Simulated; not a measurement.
**Li2CO3: ¹⁷O NMR of the central transition**

Cell: a COD entry, its atoms then relaxed with PBE in this cell.

```cif
data_Li2CO3
_symmetry_space_group_name_H-M 'C2/c'
_symmetry_Int_Tables_number 15
_cell_length_a 8.3588
_cell_length_b 4.9738
_cell_length_c 6.1938
_cell_angle_alpha 90.000
_cell_angle_beta 114.789
_cell_angle_gamma 90.000
loop_
_atom_site_label
_atom_site_type_symbol
_atom_site_symmetry_multiplicity
_atom_site_Wyckoff_symbol
_atom_site_fract_x
_atom_site_fract_y
_atom_site_fract_z
Li Li 8 f 0.6973 0.9461 0.8346
C C 4 e 0.5000 0.5671 0.2500
O7 O 4 e 0.5000 0.8245 0.2500
O9 O 8 f 0.1474 0.9359 0.3132
```

One atom of each set is listed; the run and its k-mesh use a cell of 12 atoms with edges of 4.86, 4.86, 6.19 Å.

Method: Kohn–Sham DFT, PBE, plane waves and PAW, scalar-relativistic, 420 eV cutoff, Γ-centred 6×6×4 k-points, Fermi–Dirac smearing 0.02 eV.

¹⁷O has I = 5/2 and Q = -25.58 mb (Pyykkö 2018); at 28.2 T its Larmor frequency is ν₀ = 162.8 MHz. Only the quadrupole interaction is simulated: positions count from each site's isotropic chemical shift, and J coupling is left out, as are shift anisotropy and dipolar coupling, which fast spinning averages.

(1) Give C_Q, η, the quadrupolar product P_Q = |C_Q|(1 + η²/3)^½, the second-order isotropic shift and the breadth of the pattern (fast magic-angle spinning) for each O site.

Answers

(1) 

| site | first shell | C_Q (MHz) | η | P_Q (MHz) | δ_QIS (ppm) | breadth (kHz) |
| --- | --- | --- | --- | --- | --- | --- |
| O7 | 1 C at 1.28 Å, 2 Li at 1.89 Å; also 2 Li at 3.10 Å | 7.39 | 0.97 | 8.48 | -16.3 | 5.82 |
| O9 | 1 C at 1.30 Å, 3 Li at 1.94–2.02 Å; also 2 Li at 3.10–3.25 Å | -7.74 | 0.88 | 8.69 | -17.1 | 6.22 |

δ_QIS = −(ν_Q²/30ν₀²)[I(I+1) − 3/4](1 + η²/3) × 10⁶ ppm with ν_Q = 3|C_Q|/[2I(2I−1)]; it falls as 1/B₀² in ppm, and the breadth as 1/B₀ in kHz.

The run behind this (12 atoms in its input) took 47 s on one thread of Arm Neoverse V2. Command: `dft run input.yaml --threads 1 --pin off --max-ram 2560MiB --backend cpu --events-out ev --progress --plain --runs-dir out`. The host was shared with other jobs. The program was a development build.
